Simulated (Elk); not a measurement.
# ZnS (F-43m) in Elk: further runs

Runs on ZnS. Level: PBEsol. Tasks: equation of state.

All numbers are computed with Elk 11.2.3 (patched build); they aren't measurements. Logs are shortened: lines on timing, memory, paths and dates and some standing lists are left out, and cuts for length are marked.

**The experiment to reproduce.**

From “Electronic, vibrational, and thermodynamic properties of ZnS (zincblende and rocksalt structure)”, 2009, arxiv:0911.5022, for a bulk crystal of ZnS: bulk modulus 76.9 GPa.

The runs below are set against these values where they give the same quantity.

## Step 1: Starting point

The structure is cubic, space group F-43m (No. 216). The conventional cell has a = 5.404 Å, b = 5.404 Å, c = 5.404 Å, α = 90.00°, β = 90.00°, γ = 90.00°. Around Zn (site symmetry -43m) lie 4 S at 2.34 Å. S (site symmetry -43m) is surrounded by 4 Zn at 2.34 Å.

## Step 2: Equation of state, PBEsol, 18.54 Å³/atom (volume scaled by 0.94)

elk.in reads:

```
tasks
  0

xctype
  22

rgkmax
  10.0

gmaxvr
  20.0

lmaxapw
  10

lmaxo
  8

nrmtscf
  1.5

nxlo
  2

lorbcnd
  .true.

nempty
  8

epspot
  1e-06

epsengy
  1e-05

maxscl
  120

stype
  3

swidth
  0.001837466

tforce
  .true.

sppath
  './'

avec
  0.00000000000 5.00180584342 5.00180584342
  5.00180584342 0.00000000000 5.00180584342
  5.00180584342 5.00180584342 0.00000000000

atoms
  2
  'Zn.in'
  1
  0.7500000000 0.7500000000 0.7500000000   0.000 0.000 0.000
  'S.in'
  1
  0.0000000000 0.0000000000 0.0000000000   0.000 0.000 0.000

ngridk
  9 9 9
```

Zn.in reads:

```
 'Zn'                                       : spsymb
 'zinc'                                     : spname
  -30.0000                                  : spzn
   119233.3130                              : spmass
  0.365148E-06    2.1600    37.9880    500    : rminsp, rmt, rmaxsp, nrmt
  10                                        : nstsp
   1   0   1   2.00000  T                   : nsp, lsp, ksp, occsp, spcore
   2   0   1   2.00000  T
   2   1   1   2.00000  T
   2   1   2   4.00000  T
   3   0   1   2.00000  T
   3   1   1   2.00000  F
   3   1   2   4.00000  F
   3   2   2   4.00000  F
   3   2   3   6.00000  F
   4   0   1   2.00000  F
   1                                        : apword
    0.1500   0  F                           : apwe0, apwdm, apwve
   0                                        : nlx
   5                                        : nlorb
   0   2                                    : lorbl, lorbord
    0.1500   0  F                           : lorbe0, lorbdm, lorbve
    0.1500   1  F
   1   2                                    : lorbl, lorbord
    0.1500   0  F                           : lorbe0, lorbdm, lorbve
    0.1500   1  F
   2   2                                    : lorbl, lorbord
    0.1500   0  F                           : lorbe0, lorbdm, lorbve
    0.1500   1  F
   1   2                                    : lorbl, lorbord
    0.1500   0  F                           : lorbe0, lorbdm, lorbve
   -3.0221   0  T
   2   2                                    : lorbl, lorbord
    0.1500   0  F                           : lorbe0, lorbdm, lorbve
   -0.3778   0  T
```

S.in reads:

```
 'S'                                        : spsymb
 'sulphur'                                  : spname
  -16.0000                                  : spzn
   58450.91931                              : spmass
  0.500000E-06    1.9800    35.5775    400    : rminsp, rmt, rmaxsp, nrmt
   7                                        : nstsp
   1   0   1   2.00000  T                   : nsp, lsp, ksp, occsp, spcore
   2   0   1   2.00000  T
   2   1   1   2.00000  T
   2   1   2   4.00000  T
   3   0   1   2.00000  F
   3   1   1   2.00000  F
   3   1   2   2.00000  F
   1                                        : apword
    0.1500   0  F                           : apwe0, apwdm, apwve
   0                                        : nlx
  4    : nlorb
   0   2                                    : lorbl, lorbord
    0.1500   0  F                           : lorbe0, lorbdm, lorbve
    0.1500   1  F
   1   2                                    : lorbl, lorbord
    0.1500   0  F                           : lorbe0, lorbdm, lorbve
    0.1500   1  F
   0   2                                    : lorbl, lorbord
    0.1500   0  F                           : lorbe0, lorbdm, lorbve
   -0.6346   0  T
   2   2
    0.3000   0  F
    0.3000   1  F
```

Potentials or basis: APW+lo converged.

The run is started by

```sh
OMP_NUM_THREADS=2 elk
```

INFO.OUT:

```text
┌─────────────────────────┐
│ Elk code version 11.2.3 │
└─────────────────────────┘

All units are atomic (Hartree, Bohr, etc.)

┌─────────────────────────────────────────────────┐
│ Ground-state run starting from atomic densities │
└─────────────────────────────────────────────────┘

Lattice vectors :
   0.000000000       5.001805843       5.001805843
   5.001805843       0.000000000       5.001805843
   5.001805843       5.001805843       0.000000000

Reciprocal lattice vectors :
 -0.6280916837      0.6280916837      0.6280916837
  0.6280916837     -0.6280916837      0.6280916837
  0.6280916837      0.6280916837     -0.6280916837

Unit cell volume      :    250.2709744
Brillouin zone volume :   0.9911265742

Muffin-tin inner radius fraction :   0.1000000000E-01

Nuclei treated as point charges

Species : 1 (Zn)
 parameters loaded from : Zn.in
 name : zinc
 nuclear charge    :   -30.00000000
 electronic charge :    30.00000000
 atomic mass :    119233.3130
 muffin-tin radius :    2.160000000
 number of radial points in muffin-tin :    749
 inner part over the whole radius :   0.9853798966E-02
 number on inner part of muffin-tin    :    533
 approximate nuclear radius :   0.7484757725E-04
 number of mesh points to nuclear radius :    269
 atomic positions (lattice), magnetic fields (Cartesian) :
  1 :   0.00000000  0.00000000  0.00000000    0.00000000  0.00000000  0.00000000

Species : 2 (S)
 parameters loaded from : S.in
 name : sulphur
 nuclear charge    :   -16.00000000
 electronic charge :    16.00000000
 atomic mass :    58450.91931
 muffin-tin radius :    1.980000000
 number of radial points in muffin-tin :    597
 inner part over the whole radius :   0.9992800666E-02
 number on inner part of muffin-tin    :    421
 approximate nuclear radius :   0.6195814986E-04
 number of mesh points to nuclear radius :    201
 atomic positions (lattice), magnetic fields (Cartesian) :
  1 :   0.25000000  0.25000000  0.25000000    0.00000000  0.00000000  0.00000000

Total number of atoms per unit cell :    2
Total muffin-tin volume :    74.72838587
 ratio of muffin-tin to unit cell volume :   0.2985899026

Spin treatment :
 spin-unpolarised

Number of Bravais lattice symmetries :   48
Number of crystal symmetries         :   24
Crystal has no inversion symmetry
Complex Hermitian eigensolver will be used

k-point grid :      9     9     9
k-point offset :    0.000000000       0.000000000       0.000000000
k-point set is reduced with full crystal symmetry group
Total number of k-points :       55

Muffin-tin radius times maximum |G+k| :    10.00000000
 using average radius
Maximum |G+k| for APW functions       :    4.830917874
Maximum (1/2)|G+k|²                   :    11.66888375
Maximum |G| for potential and density :    20.00000000
Constant for pseudocharge density :   11
 order of it for each species :   18  18
 order of it for pair densities of each species (exact exchange by exxq0 0: 20) :   18  17
Radial integration step length :    1

G-vector grid sizes :     48    48    48
Number of G-vectors :    33823

Maximum angular momentum used for
 APW functions            :   10
 outer part of muffin-tin :    8
 inner part of muffin-tin :    2

Total nuclear charge    :   -46.00000000
Total core charge       :    22.00000000
Total valence charge    :    24.00000000
Total excess charge     :    0.000000000
Total electronic charge :    46.00000000

Effective Wigner radius, rₛ :    1.091075192

Number of empty states         :     16
Total number of valence states :     29
Total number of core states    :     22

Conduction state local-orbitals added automatically
Third-order local-orbitals added for an l without core states : F
Total number of local-orbitals :    221

Exchange-correlation functional :     22     0     0
 PBEsol, Phys. Rev. Lett. 100, 136406 (2008)
 gradient requirement :    1
 generalised gradient approximation (GGA)

Smearing type :    3
[... 16 lines left out ...]

Energies :
 Fermi                       :     0.85837877346733E-01
 sum of occupied eigenvalues :     -1254.5396216778
 electron kinetic            :      2225.5955804571
 core electron kinetic       :      2000.7860967457
 Coulomb                     :     -4324.1739674025
 Coulomb potential           :     -3355.6389187706
 nuclear-nuclear             :     -303.38838006311
 electron-nuclear            :     -4692.2026270771
 Madelung                    :     -2646.3545080172
 xc potential                :     -124.49628336425
 exchange                    :     -92.760207926509
 correlation                 :     -2.3847126811584
 electron entropic           :    -0.38037317610152E-11
 total energy                :     -2193.7233075531

Density of states at Fermi energy :   0.5455741387E-07
 (states/Hartree/unit cell)

Estimated indirect band gap :   0.9306179302E-01
 from k-point 1 to k-point 1
Estimated direct band gap   :   0.9306179302E-01
 at k-point 1

Charges :
 core                        :    22.00000000
 valence                     :    24.00000000
 interstitial                :    3.538133263
 muffin-tins (core leakage)
  species : 1 (Zn)
   atom 1                    :    28.36415379     (  0.3589196733E-03)
  species : 2 (S)
   atom 1                    :    14.09771294     (  0.3063345010E-03)
 total in muffin-tins        :    42.46186674
 total calculated charge     :    45.99940468
 total charge                :    46.00000000
 error                       :   0.5953241357E-03

┌─────────────────┐
│ Loop number : 2 │
└─────────────────┘

Energies :
 Fermi                       :     0.86701990260782E-01
 sum of occupied eigenvalues :     -1254.5370532062
 electron kinetic            :      2225.5883532641
 core electron kinetic       :      2000.7296371653
 Coulomb                     :     -4324.2603542903
 Coulomb potential           :     -3355.5814482304
 nuclear-nuclear             :     -303.38838006311
 electron-nuclear            :     -4692.4317777008
 Madelung                    :     -2646.4696301751
 xc potential                :     -124.54395823988
 exchange                    :     -92.766937959540
 correlation                 :     -2.3848381160661
 electron entropic           :    -0.38034820095652E-11
 total energy                :     -2193.8237771018

Density of states at Fermi energy :   0.5455756940E-07
 (states/Hartree/unit cell)

Estimated indirect band gap :   0.9312705735E-01
 from k-point 1 to k-point 1
Estimated direct band gap   :   0.9312705735E-01
 at k-point 1

Charges :
 core                        :    22.00000000
 valence                     :    24.00000000
 interstitial                :    3.537996735
 muffin-tins (core leakage)
  species : 1 (Zn)
   atom 1                    :    28.36878398     (  0.3583819793E-03)
  species : 2 (S)
   atom 1                    :    14.09321929     (  0.3064893505E-03)
 total in muffin-tins        :    42.46200326
 total calculated charge     :    45.99940495
 total charge                :    46.00000000
 error                       :   0.5950451798E-03

RMS change in Kohn-Sham potential (target) :   0.2780092018     (  0.1000000000E-05)
Absolute change in total energy (target)   :   0.1004695488     (  0.1000000000E-04)

[... 14 loops left out; their totals and residuals stand in TOTENERGY.OUT and RMSDVS.OUT ...]

┌──────────────────┐
│ Loop number : 17 │
└──────────────────┘

Energies :
 Fermi                       :     0.19900456750090
 sum of occupied eigenvalues :     -1250.8489386382
 electron kinetic            :      2227.7559545013
 core electron kinetic       :      2000.6821860825
 Coulomb                     :     -4325.8147563002
 Coulomb potential           :     -3353.8087594250
 nuclear-nuclear             :     -303.38838006311
 electron-nuclear            :     -4697.2249861106
 Madelung                    :     -2648.9103765877
 xc potential                :     -124.79613371448
 exchange                    :     -92.894776900258
 correlation                 :     -2.3887205983982
 electron entropic           :    -0.37914583537635E-11
 total energy                :     -2193.3422992976

Density of states at Fermi energy :   0.5457011361E-07
 (states/Hartree/unit cell)

Estimated indirect band gap :   0.8237735552E-01
 from k-point 1 to k-point 1
Estimated direct band gap   :   0.8237735552E-01
 at k-point 1

Charges :
 core                        :    22.00000000
 valence                     :    24.00000000
 interstitial                :    3.578732950
 muffin-tins (core leakage)
  species : 1 (Zn)
   atom 1                    :    28.53097797     (  0.3427764859E-03)
  species : 2 (S)
   atom 1                    :    13.89028908     (  0.3069385067E-03)
 total in muffin-tins        :    42.42126705
 total calculated charge     :    45.99940769
 total charge                :    46.00000000
 error                       :   0.5923067617E-03

RMS change in Kohn-Sham potential (target) :   0.7169474199E-08 (  0.1000000000E-05)
Absolute change in total energy (target)   :   0.2079757451E-05 (  0.1000000000E-04)

Convergence targets achieved

┌──────────────────┐
│ Loop number : 18 │
└──────────────────┘

Energies :
 Fermi                       :     0.19900456652938
 sum of occupied eigenvalues :     -1250.8489386907
 electron kinetic            :      2227.7559545257
 core electron kinetic       :      2000.6821861086
 Coulomb                     :     -4325.8147562216
 Coulomb potential           :     -3353.8087593938
 nuclear-nuclear             :     -303.38838006311
 electron-nuclear            :     -4697.2249859703
 Madelung                    :     -2648.9103765247
 xc potential                :     -124.79613382272
 exchange                    :     -92.894776896222
 correlation                 :     -2.3887205983382
 electron entropic           :    -0.37914581214367E-11
 total energy                :     -2193.3422991904

Density of states at Fermi energy :   0.5457011327E-07
 (states/Hartree/unit cell)

Estimated indirect band gap :   0.8237735488E-01
 from k-point 1 to k-point 1
Estimated direct band gap   :   0.8237735488E-01
 at k-point 1

Charges :
 core                        :    22.00000000
 valence                     :    24.00000000
 interstitial                :    3.578732949
 muffin-tins (core leakage)
  species : 1 (Zn)
   atom 1                    :    28.53097797     (  0.3427764866E-03)
  species : 2 (S)
   atom 1                    :    13.89028908     (  0.3069385069E-03)
 total in muffin-tins        :    42.42126705
 total calculated charge     :    45.99940769
 total charge                :    46.00000000
 error                       :   0.5923067630E-03

┌──────────────────────────────┐
│ Self-consistent loop stopped │
└──────────────────────────────┘

Warning : core states of species 1 leak from the muffin-tin :   0.3427764866E-03

Warning : core states of species 2 leak from the muffin-tin :   0.3069385069E-03

Wrote STATE.OUT

Warning : forces can be off the total's slope at a low rgkmax or by a GGA

Forces :
 species :    1 (Zn)
  atom :    1
   Hellmann-Feynman          :     0.00000000   -0.00000000   -0.00000000
   IBS                       :    -0.00000000    0.00000000    0.00000000
   total force               :     0.00000000    0.00000000    0.00000000
   total magnitude           :     0.00000000
 species :    2 (S)
  atom :    1
   Hellmann-Feynman          :     0.00000000   -0.00000000    0.00000000
   IBS                       :    -0.00000000    0.00000000   -0.00000000
   total force               :    -0.00000000   -0.00000000   -0.00000000
   total magnitude           :     0.00000000
```

Run time: 3 min. Hardware: 2 threads of Arm Neoverse V2, shared host; peak memory 0.21 GiB.

What came out:

| Item | Value |
| --- | --- |
| Free energy | -59683.8845 eV |
| Band gap on the k mesh | 2.24 eV, direct |

Caveat: some core charge leaks from the spheres.

[end of part 1 of 2]
